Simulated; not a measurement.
CsI:

```
Cs I
1.0
     4.56670    0.00000    0.00000
     0.00000    4.56670    0.00000
     0.00000    0.00000    4.56670
Cs I
1 1
Direct
  0.00000 0.00000 0.00000
  0.50000 0.50000 0.50000
```

```yaml
Program: an electronic-structure code
Task: relaxation of cell and atoms
Functional: PBEsol
Dispersion: D4
Potentials_or_basis: all-electron LAPW, scalar-relativistic
Basis_error_allowed: 0.001 eV/atom
k_mesh: 6 × 6 × 6
Occupations: fermi-dirac, width 0.05 eV
Spin: no spin polarisation
```

At the start: volume 47.62 Å³/atom.

Problem. Where does the relaxation end?

Solution. Over 5 steps the energy falls by 10.0 meV/atom and the volume is 44.20 Å³/atom (-7.2 %); space group Pm-3m (No. 221, to 0.05 Å).

The path:
| step | energy change (eV) | largest force (eV/Å) | volume (Å³) |
| --- | --- | --- | --- |
| 1 | 0.0000 | 0.0000 | 95.24 |
| 2 | -0.0109 | 0.0000 | 92.91 |
| 3 | -0.0197 | 0.0000 | 87.62 |
| 4 | -0.0201 | 0.0000 | 88.39 |
| 5 | -0.0201 | 0.0000 | 88.39 |

Final structure:
```
CELL_PARAMETERS angstrom
4.45452 0.00000 0.00000
0.00000 4.45452 0.00000
0.00000 0.00000 4.45452
ATOMIC_POSITIONS crystal
Cs 0.00000 0.00000 0.00000
I 0.50000 0.50000 0.50000
```

The PBEsol+D4 cell relaxation behind this (2 atoms in its input) needed 12 s of wall time on one thread of Arm Neoverse V2, with a peak memory of 0.26 GiB. Launch command: `dft run input.yaml --threads 1 --pin off --max-ram 3072MiB --backend cpu --events-out ev --progress --plain --runs-dir out`. The host was shared, and the program was a development build.
